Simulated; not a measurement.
Crystal: LaSb.

```xyz
2
Lattice="0.0000 3.2450 3.2450 3.2450 0.0000 3.2450 3.2450 3.2450 0.0000" Properties=species:S:1:pos:R:3 pbc="T T T"
La    0.0000    0.0000    0.0000
Sb    3.2450    3.2450    3.2450
```

| Property | Result |
| --- | --- |
| Program | unnamed code |
| Task | relaxation of cell and atoms |
| Functional | BLYP |
| Potentials or basis | all-electron LAPW, scalar-relativistic |
| Basis error allowed | 0.001 eV/atom |
| k mesh | 7 × 7 × 7 |
| Occupations | fermi-dirac, width 0.05 eV |
| Spin | no spin polarisation |

At the start: volume 34.17 Å³/atom.

**Question.** Where does the relaxation end?

**Answer.** Over 5 steps the energy falls by 41.5 meV/atom and the volume is 37.18 Å³/atom (+8.8 %); space group Fm-3m (No. 225, to 0.05 Å).

The path:
```
step  energy change (eV)  largest force (eV/Å)  volume (Å³)
   1              0.0000                0.0000        68.34
   2             -0.0534                0.0000        78.50
   3             -0.0825                0.0000        74.94
   4             -0.0831                0.0000        74.36
   5             -0.0831                0.0000        74.36
```

Final structure:
```
CELL_PARAMETERS angstrom
0.00000 3.33758 3.33758
3.33758 0.00000 3.33758
3.33758 3.33758 0.00000
ATOMIC_POSITIONS crystal
La 0.00000 0.00000 0.00000
Sb 0.50000 0.50000 0.50000
```

Time and hardware: the BLYP cell relaxation behind this (2 atoms in its input) needed 13 s of wall time on 2 threads of Arm Neoverse V2, with a peak memory of 0.3 GiB. Command: `dft run input.yaml --threads 2 --pin off --max-ram 6144MiB --backend cpu --events-out ev --progress --plain --runs-dir out`. The host was shared, and the program was a development build.
